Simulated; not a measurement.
**Cu3Pt: equation of state with PBE**

The system is Cu3Pt.

```xyz
4
Lattice="3.7100 0.0000 0.0000 0.0000 3.7100 0.0000 0.0000 0.0000 3.7100" Properties=species:S:1:pos:R:3 pbc="T T T"
Pt    0.0000    0.0000    0.0000
Cu    1.8550    1.8550    0.0000
Cu    1.8550    0.0000    1.8550
Cu    0.0000    1.8550    1.8550
```

* Program: an electronic-structure code
* Task: equation of state
* Functional: PBE
* Potentials or basis: all-electron LAPW, scalar-relativistic
* Basis error allowed: 0.001 eV/atom
* k mesh: 7 × 7 × 7
* Occupations: fermi-dirac, width 0.05 eV
* Spin: no spin polarisation

```json
{
 "Equilibrium volume": "12.97 Å³/atom",
 "Bulk modulus": "168 GPa",
 "Pressure derivative of the bulk modulus": "5.1"
}
```

Energy against volume, from the lowest point:
```
volume (Å³/atom)  energy (meV/atom)
          12.000              43.95
          12.256              22.70
          12.511               8.84
          12.766               1.52
          13.022               0.00
          13.277               3.62
          13.532              11.78
```

All runs of the series together: 33 s on 2 threads of AMD EPYC 9R45 96-Core Processor (Zen 5), on a shared host.

Spin-orbit coupling is left out, which matters for the levels of Pt. PBE usually gives volumes a little too large and moduli too small.
